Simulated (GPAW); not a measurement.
Runs of GPAW 26.7.0 on TiSi2. It takes space group Fddd (No. 70, orthorhombic). The conventional cell has a = 4.779 Å, b = 8.235 Å, c = 8.526 Å, α = 90.00°, β = 90.00°, γ = 90.00°. Around Ti (site symmetry 222) lie 10 Si at 2.55 to 2.78 Å. Si (site symmetry 2) has 5 Si at 2.52 to 2.79 Å and 5 Ti at 2.55 to 2.78 Å as nearest neighbours. The cell is a database's computed one.

| task | level | potentials or basis | cell | k mesh | smearing | optimizer | fmax | max steps | convergence | band path | gap on the mesh (eV) | pressure (GPa) | largest force (eV/Å) |
| --- | --- | --- | --- | --- | --- | --- | --- | --- | --- | --- | --- | --- | --- |
| single point | PBE | GPAW PAW data sets (gpaw-data 1.2.1), pw | as given | 7 × 7 × 7 | gaussian 0.011 eV | - | - | - | - | - | none | 2.4 | 0.01 |
| relaxation of cell and atoms | LDA | the program's PAW data sets (release 1.2.1) made for this functional, pw | relaxed | 5 × 5 × 5 | fermi-dirac 0.05 eV | BFGS | 0.02 eV/Å | 60 | density=1e-05 forces=0.0001 | - | none | -0.1 | 0.01 |
| band structure | PBE | GPAW PAW data sets (gpaw-data 1.2.1), pw | as given | 7 × 7 × 7 | fermi-dirac 0.05 eV | - | - | - | - | GYTZGXA1Y,TX1,XAZ,LG | - | 2.4 | (a) |
| relaxation of cell and atoms | LDA | the program's PAW data sets (release 1.2.1) made for this functional, pw | relaxed to 30 GPa | 5 × 5 × 5 | fermi-dirac 0.05 eV | BFGS | 0.02 eV/Å | 60 | density=1e-05 forces=0.0001 | - | none | 30.1 | - |
| band structure | RPBE | the program's PAW data sets (release 1.2.1) made for this functional, pw | as given | 7 × 7 × 7 | fermi-dirac 0.05 eV | - | - | - | - | GYTZGXA1Y,TX1,XAZ,LG | - | 5.1 | - |

Alike in all rows: no spin polarisation; cutoff (eV) 600.

Task: Fill in the values left out.

Result: (a) 0.02.

Caveats: the real-space grid changes only in steps as the cell moves (some runs).

A gap of «none» marks a metal or a gap under the smearing width.

Wall times with 6 atoms in the input: PBE single point, 4.9 min; PBE band structure, 8 min; RPBE band structure, 10 min; LDA cell relaxation (2 runs), 11 to 13 min each. They ran on one thread of Arm Neoverse V1. The times give a sense of scale, and aren't a controlled comparison. The hosts were shared with other jobs.
